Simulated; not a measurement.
HfS: course of a relaxation

These are results of DFT PBE, scalar-relativistic, plane waves, PAW, not measurements. (420 eV cutoff, 15×15×12 k-mesh, Gaussian smearing of 0.10 eV, no spin polarisation)

What was changed in TiS: Ti → Hf on all its sites, cell and atoms relaxed.

Spin–orbit coupling is left out, which can shift energies with elements as heavy as these.

Input:

```yaml
crystal:
  lattice:
    - [3.391590919, 0.0, 0.0]
    - [-1.6957954595, 2.9372038951, 0.0]
    - [0.0, 0.0, 3.3417026331]
  atoms:
    - { symbol: Hf, position: [0.6666666667, 0.3333333333, 0.0] }
    - { symbol: S, position: [0.0, 0.0, 0.5] }
basis:
  ecutwfc: 420
kpoints:
  mp_grid: { grid: [15, 15, 12] }
hamiltonian:
  xc: pbe
scf:
  occupations: { method: gaussian, width: 0.1 }
output:
  forces: true
  stress: true
  eigenvalues: true
relax:
  adjacent_minimum: "off"
  f_tol: 0.01
  max_steps: 60
  cell: { stress_tol: 0.1 }
```

F is the free energy. Steps run on the plane waves of an earlier cell, but the last one, and at times one on the way, on a freshly chosen basis, so a repeated geometry can differ a little in energy.

Steps:

| step | F − F(1) (eV) | largest force component (eV/Å) | V (Å³/atom) | P (GPa) |
| --- | --- | --- | --- | --- |
| 1 | 0.0000 | 0.000 | 16.645 | 6.45 |
| 2 | -0.0297 | 0.000 | 17.488 | -2.11 |
| 3 | -0.0356 | 0.000 | 17.293 | -0.32 |
| 4 | -0.0357 | 0.000 | 17.242 | 0.13 |
| 5 | -0.0357 | 0.000 | 17.260 | 0.00 |
| 6 | -0.0360 | 0.000 | 17.260 | 0.00 |

Relaxed structure:

```xyz
2
Lattice="3.3988 0.0000 0.0000 -1.6994 2.9434 0.0000 0.0000 0.0000 3.4505" Properties=species:S:1:pos:R:3 pbc="T T T"
Hf    1.6994    0.9811    0.0000
S     0.0000    0.0000    1.7252
```

Symmetry: P-6m2, No. 187, hexagonal system. Conventional cell: a = 3.399 Å, b = 3.399 Å, c = 3.450 Å, α = 90.00°, β = 90.00°, γ = 120.00°. Hf (site symmetry -6m2) has 6 S at 2.61 Å as nearest neighbours. S (site symmetry -6m2) is surrounded by 6 Hf at 2.61 Å.

The run converged. The run took roughly 60 core-seconds.